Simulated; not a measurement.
# MoW under changes of volume

One of the cells (15.831 Å³/atom); the others are scaled copies at fixed shape and fractional positions:

```xyz
2
Lattice="1.5793 -2.2343 0.0000 1.5793 2.2343 0.0000 0.0000 0.0000 4.4866" Properties=species:S:1:pos:R:3 pbc="T T T"
W     1.5793    0.0000    2.2433
Mo    0.0000    0.0000    0.0000
```

The cell comes from a database or a generator and needn't be the stable form of this composition.

* Program: an electronic-structure code
* Functional: r2SCAN
* Potentials or basis: built-in PAW
* Cutoff: 500 eV (not typed: the program's choice for these potentials)
* k mesh: 10 × 10 × 6
* Occupations: fermi-dirac, width 0.05 eV
* Spin: no spin polarisation

```csv
volume (Å³/atom),energy over the lowest point (meV/atom),pressure (GPa)
14.881,?,?
15.198,21.62,12.2
15.515,4.45,5.4
15.831,0.00,-0.7
16.148,7.01,-6.3
16.465,24.39,-11.3
16.781,51.15,-15.8
```

What does the run at 14.881 Å³/atom give?

Energy over the lowest point 52.93 meV/atom; pressure 19.7 GPa.

Worked out: A Birch-Murnaghan fit of order 3 (a polynomial in V^(-2/3)) to the other rows has its minimum at 15.79 Å³/atom with B0 = V·E''(V) = 293 GPa and B' = 4.0 at fixed shape and positions, which overstates the stiffness. It gives 52.81 meV/atom at 14.881 Å³/atom, against the run's 52.93, and -dE/dV = 19.6 GPa, against 19.7.

Energies are extrapolated to zero smearing.

Caveats: the PAW data sets come from PBE, with cores solved anew for the run's functional, which leaves a small shift of forces and pressure.

Time and hardware: 7 timed runs behind this (r2SCAN single point; inputs of 2 atoms) took 3.2 to 5.4 s of wall time each (median 3.7 s), on 2 threads of AMD EPYC 7R43 (Zen 3). Launch command: `dft run input.yaml --threads 2 --pin off --max-ram 5632MiB --backend cpu --events-out ev --progress --plain --runs-dir out`. The hosts were shared, and the program was a development build.
